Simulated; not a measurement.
# Al₈Ga₈N₁₇: course of a relaxation

These are results of DFT PBE, scalar-relativistic, plane waves, PAW, not measurements. (420 eV cutoff, 2×2×2 k-mesh, shifted by half a step, Gaussian smearing of 0.01 eV, collinear spin)

What was changed: N interstitial, charge -2, atoms relaxed at the host's cell.

In a supercell of 33 atoms the defect feels its periodic images.

Command:

```bash
dft run input.yaml --threads 4 --pin off --max-ram 10240MiB --backend cpu --events-out ev --progress --plain --runs-dir out
```

Input:

```yaml
crystal:
  lattice:
    - [6.3365469518, 0.0, -4.4631407588]
    - [-6.3365469518, 0.0, -4.4631407588]
    - [0.0, 6.3365469518, 4.4631407588]
  atoms:
    - { symbol: Al, position: [0.2524031952, 0.4802955002, 0.25] }
    - { symbol: Al, position: [0.0, 0.25, 0.75] }
    - { symbol: Al, position: [0.4780792231, 0.2280792231, 0.25], spin: 0.091 }
    - { symbol: Al, position: [0.0219207769, 0.7719207769, 0.25], spin: 0.091 }
    - { symbol: Al, position: [0.7697044998, 0.5197044998, 0.772107695] }
    - { symbol: Al, position: [0.2475968048, -0.0024031952, 0.727892305] }
    - { symbol: Al, position: [0.7302955002, 0.0024031952, 0.25] }
    - { symbol: Al, position: [0.5, 0.75, 0.75] }
    - { symbol: Ga, position: [0.0019492518, 0.0, 0.0019492518], spin: 0.091 }
    - { symbol: Ga, position: [0.75, 0.7454529884, 0.4954529884] }
    - { symbol: Ga, position: [0.25, 0.7519492518, 0.0019492518], spin: 0.091 }
    - { symbol: Ga, position: [0.75, 0.2545470116, 0.0045470116] }
    - { symbol: Ga, position: [0.4980507482, 0.0, 0.4980507482], spin: 0.091 }
    - { symbol: Ga, position: [-0.0045470116, 0.5, 0.4954529884] }
    - { symbol: Ga, position: [0.5045470116, 0.5, 0.0045470116] }
    - { symbol: Ga, position: [0.25, 0.2480507482, 0.4980507482], spin: 0.091 }
    - { symbol: "N", position: [0.0025593705, 0.2513446146, -0.002084032] }
    - { symbol: "N", position: [0.7534286466, 0.0046434026, 0.502084032] }
    - { symbol: "N", position: [0.2487702917, -0.0012297083, -0.0386080913], spin: 0.091 }
    - { symbol: "N", position: [0.7675364719, 0.5175364719, 0.0129637173] }
    - { symbol: "N", position: [0.5373783829, 0.2873783829, 0.5386080913], spin: 0.091 }
    - { symbol: "N", position: [0.0045727546, 0.7545727546, 0.4870362827] }
    - { symbol: "N", position: [0.5013446146, 0.7525593705, -0.002084032] }
    - { symbol: "N", position: [0.2546434026, 0.5034286466, 0.502084032] }
    - { symbol: "N", position: [0.2512297083, 0.7126216171, 0.25], spin: 0.091 }
    - { symbol: "N", position: [0.9986553854, 0.4965713534, 0.7512147559] }
    - { symbol: "N", position: [0.4954272454, 0.4824635281, 0.25] }
    - { symbol: "N", position: [0.9626216171, 1.0012297083, 0.25], spin: 0.091 }
    - { symbol: "N", position: [0.7465713534, 0.7486553854, 0.7512147559] }
    - { symbol: "N", position: [0.2453565974, 0.2474406295, 0.7487852441] }
    - { symbol: "N", position: [0.7324635281, 0.2454272454, 0.25] }
    - { symbol: "N", position: [0.4974406295, 0.9953565974, 0.7487852441] }
    - { symbol: "N", position: [0.25, 0.0, 0.25], spin: 0.091 }
  host:
    lattice:
      - [3.1682734759, 0.0, 0.0]
      - [0.0, 3.1682734759, 0.0]
      - [0.0, 0.0, 4.4631407588]
    atoms:
      - { symbol: Al, position: [0.5, 0.5, 0.5] }
      - { symbol: Ga, position: [0.0, 0.0, 0.0] }
      - { symbol: "N", position: [0.5, 0.0, 0.7382749162] }
      - { symbol: "N", position: [0.0, 0.5, 0.2617250838] }
total_charge: -2
basis:
  ecutwfc: 420
  xc_grid: 2
kpoints:
  mp_grid: { grid: [2, 2, 2], shift: [0.5, 0.5, 0.5] }
hamiltonian:
  xc: pbe
scf:
  occupations: { method: gaussian, width: 0.01 }
output:
  forces: true
  stress: false
  eigenvalues: true
  populations: true
  charged_corrections:
    defect_position: [0.25, 0.0, 0.25]
    epsilon: [[9.6244, 0.0, 0.0], [0.0, 9.6244, 0.0], [0.0, 0.0, 9.6691]]
  write_density: true
  write_potential: true
  elf: true
  volumetric_format: npy
magnetization:
  spin_polarized: true
relax:
  adjacent_minimum: "off"
  f_tol: 0.025
  max_steps: 45
```

F is the free energy.

Steps:

```tsv
step	F − F(1) (eV)	largest force component (eV/Å)
1	0.0000	1.030
2	-0.1937	0.314
3	-0.2133	0.087
4	-0.2150	0.014
```

Relaxed structure:

```cif
data_structure
_symmetry_space_group_name_H-M 'P 1'
_symmetry_Int_Tables_number 1
_cell_length_a 7.7506
_cell_length_b 7.7506
_cell_length_c 7.7506
_cell_angle_alpha 109.366
_cell_angle_beta 109.366
_cell_angle_gamma 109.682
_cell_volume 358.41
loop_
_atom_site_label
_atom_site_type_symbol
_atom_site_fract_x
_atom_site_fract_y
_atom_site_fract_z
_atom_site_occupancy
Al1 Al 0.25123 0.47785 0.25000 1
Al2 Al 0.00000 0.25000 0.75000 1
Al3 Al 0.47543 0.22543 0.25000 1
Al4 Al 0.02457 0.77457 0.25000 1
Al5 Al 0.77215 0.52215 0.77339 1
Al6 Al 0.24877 0.99877 0.72661 1
Al7 Al 0.72785 0.00123 0.25000 1
Al8 Al 0.50000 0.75000 0.75000 1
Ga1 Ga 0.00811 0.00000 0.00811 1
Ga2 Ga 0.75000 0.74664 0.49664 1
Ga3 Ga 0.25000 0.75811 0.00811 1
Ga4 Ga 0.75000 0.25336 0.00336 1
Ga5 Ga 0.49189 0.00000 0.49189 1
Ga6 Ga 0.99664 0.50000 0.49664 1
Ga7 Ga 0.50336 0.50000 0.00336 1
Ga8 Ga 0.25000 0.24189 0.49189 1
N1 N 0.00229 0.24871 0.99723 1
N2 N 0.75148 0.00506 0.50277 1
N3 N 0.25115 0.00115 0.95758 1
N4 N 0.76764 0.51764 0.01335 1
N5 N 0.54357 0.29357 0.54242 1
N6 N 0.00428 0.75428 0.48665 1
N7 N 0.49871 0.75229 0.99723 1
N8 N 0.25506 0.50148 0.50277 1
N9 N 0.24885 0.70643 0.25000 1
N10 N 0.00129 0.49852 0.75357 1
N11 N 0.49572 0.48236 0.25000 1
N12 N 0.95643 0.99885 0.25000 1
N13 N 0.74852 0.75129 0.75357 1
N14 N 0.24494 0.24771 0.74643 1
N15 N 0.73236 0.24572 0.25000 1
N16 N 0.49771 0.99494 0.74643 1
N17 N 0.25000 0.00000 0.25000 1
```

The run converged. It took 45 s on 4 threads of Intel(R) Xeon(R) CPU @ 2.60GHz (Ice Lake), on a shared host, peak memory 1.4 GiB.